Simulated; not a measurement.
Moving the functional in ThSi2

The cell as given:

It takes space group P6/mmm (No. 191, hexagonal). The conventional cell has a = 3.985 Å, b = 3.985 Å, c = 4.220 Å, α = 90.00°, β = 90.00°, γ = 120.00°. Th (site symmetry 6/mmm) is surrounded by 12 Si at 3.12 Å. Si (site symmetry -6m2) is surrounded by 3 Si at 2.30 Å.

Kept alike: task relaxation of cell and atoms; k mesh 8 × 8 × 6; occupations fermi-dirac, width 0.05 eV; no spin polarisation. Program: an electronic-structure code, all-electron LAPW, scalar-relativistic. The mesh is that of the run's cell of 3 atoms. No spin-orbit coupling.

```csv
functional,volume (Å³/atom),first edge of the run's cell (Å),third edge of the run's cell (Å)
BLYP,21.667,4.207,4.241
LDA,19.579,4.067,4.100
PBEsol,19.896,4.094,4.112
```

The relaxations keep at least the cell's symmetry (P6/mmm). Relaxations stop with a little pressure left, so the last digits of a volume or edge aren't settled.

The volume runs from 19.579 (LDA) to 21.667 Å³/atom (BLYP). The first edge of the run's cell runs from 4.067 (LDA) to 4.207 Å (BLYP). The third edge of the run's cell runs from 4.100 (LDA) to 4.241 Å (BLYP).

Wall time of the runs with 3 atoms in the input: BLYP cell relaxation, 19 s; LDA cell relaxation, 20 s; PBEsol cell relaxation, 21 s. They ran on 4 threads of AMD EPYC 7R43 (Zen 3). This isn't a like-for-like benchmark. The hosts were shared, so the times are rough. The program was a development build.
